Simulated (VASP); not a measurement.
Here is a VASP 6.6.1 calculation.

The input POSCAR:

```
CuI
1.0
    4.3100000000      0.0000000000      0.0000000000
   -2.1550000000      3.7325694903      0.0000000000
    0.0000000000      0.0000000000      7.0900000000
I Cu
2 2
Direct
    0.6666666667      0.3333333333      0.8850000000
    0.3333333333      0.6666666667      0.3850000000
    0.6666666667      0.3333333333      0.5000000000
    0.3333333333      0.6666666667      0.0000000000
```

File INCAR.step1:

```
SYSTEM = CuI
PREC = Accurate
ENCUT = 520
EDIFF = 1E-6
ISMEAR = 0
SIGMA = 0.02
LREAL = .False.
LASPH = .True.
NELM = 100
ALGO = Fast
ISIF = 2
LWAVE = .False.
LCHARG = .True.
LMAXMIX = 4
NBANDS = 26
```

Contents of KPOINTS.step1:

```
regular mesh
0
Gamma
  8 8 4
  0 0 0
```

Contents of INCAR.step2:

```
SYSTEM = CuI
PREC = Accurate
ENCUT = 520
EDIFF = 1E-6
ISMEAR = 0
SIGMA = 0.05
LREAL = .False.
LASPH = .True.
NELM = 100
ALGO = Fast
ISIF = 2
LWAVE = .False.
LCHARG = .False.
LMAXMIX = 4
NBANDS = 26
ICHARG = 11
```

KPOINTS.step2

```
path GMKGALHA,LM,KH
15
line-mode
reciprocal
 0.0000000000  0.0000000000  0.0000000000  G
 0.5000000000  0.0000000000  0.0000000000  M

 0.5000000000  0.0000000000  0.0000000000  M
 0.3333333333  0.3333333333  0.0000000000  K

 0.3333333333  0.3333333333  0.0000000000  K
 0.0000000000  0.0000000000  0.0000000000  G

 0.0000000000  0.0000000000  0.0000000000  G
 0.0000000000  0.0000000000  0.5000000000  A

 0.0000000000  0.0000000000  0.5000000000  A
 0.5000000000  0.0000000000  0.5000000000  L

 0.5000000000  0.0000000000  0.5000000000  L
 0.3333333333  0.3333333333  0.5000000000  H

 0.3333333333  0.3333333333  0.5000000000  H
 0.0000000000  0.0000000000  0.5000000000  A

 0.5000000000  0.0000000000  0.5000000000  L
 0.5000000000  0.0000000000  0.0000000000  M

 0.3333333333  0.3333333333  0.0000000000  K
 0.3333333333  0.3333333333  0.5000000000  H
```

Potentials or basis: VASP PAW LDA potentials, release 64 (I, Cu).

Run with:

```sh
$ cat potpaw_LDA.64/I/POTCAR potpaw_LDA.64/Cu/POTCAR > POTCAR
$ cp INCAR.step1 INCAR
$ cp KPOINTS.step1 KPOINTS
$ mpirun -np 1 vasp_std > vasp.out
$ cp INCAR.step2 INCAR
$ cp KPOINTS.step2 KPOINTS
$ mpirun -np 1 vasp_std > vasp.out
```

(1) What does it give for the band gap along the path?

(2) Estimate the band gap on the k mesh.

Results:

(1) 0.98 eV, direct.

(2) 0.98 eV, direct.

Caveat: the log is that of the step along the path at fixed density, whose energy, stress, charges and moments have no meaning; spin-orbit coupling is left out, which moves the levels of the heavy elements.

The LDA band structure behind this (4 atoms in its input) took 5.1 min (wall time) on one MPI rank of Intel Xeon Platinum 8259CL (Skylake/Cascade Lake). The host was shared with other jobs, which can slow a run.
